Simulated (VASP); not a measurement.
**InAs under changes of volume**

One of the cells (29.099 Å³/atom); the others are scaled copies at fixed shape and fractional positions:

```
In As
1.0
     4.33995    0.00000    0.00000
    -2.16998    3.75851    0.00000
     0.00000    0.00000    7.13573
In As
2 2
Cartesian
  0.0000 2.5057 0.0042
  2.1700 1.2528 3.5721
  0.0000 2.5057 2.6753
  2.1700 1.2528 6.2431
```

Measurements of this composition are mostly on another form, of space group No. 216.

```yaml
Program: VASP 6.6.1
Functional: PBEsol
Potentials_or_basis: VASP PAW PBE potentials, release 64 (In_d, As)
Cutoff: 520 eV
k_mesh: 7 × 7 × 4
Occupations: fermi-dirac, width 0.05 eV
Spin: no spin polarisation
```

```tsv
volume (Å³/atom)	energy over the lowest point (meV/atom)	pressure (GPa)	largest force (eV/Å)
26.817	13.46	3.2	0.019
27.387	4.36	1.8	0.014
27.958	0.00	0.6	0.008
29.099	3.56	-1.6	0.001
29.670	10.60	-2.4	0.006
30.240	?	?	?
```

Q: What does the run at 30.240 Å³/atom give?

A: Energy over the lowest point 20.61 meV/atom; pressure -3.2 GPa; largest force 0.010 eV/Å.

Worked out: A Birch-Murnaghan fit of order 3 (a polynomial in V^(-2/3)) to the other rows has its minimum at 28.26 Å³/atom with B0 = V·E''(V) = 55 GPa and B' = 4.7 at fixed shape and positions, which overstates the stiffness. It gives 20.63 meV/atom at 30.240 Å³/atom, against the run's 20.61, and -dE/dV = -3.2 GPa, against -3.2.

Energies are extrapolated to zero smearing.

Caveats: the PAW data sets were made with another functional, which shifts forces and pressure a little.

Cost: 5 timed runs behind this (PBEsol equation of state; inputs of 4 atoms) took 34 to 49 s of wall time each (median 36 s), on one MPI rank of AMD EPYC 9R45 (Zen 5). Launch command: `mpirun -np 1 vasp_std > vasp.out`. The hosts were shared, so the times are rough.
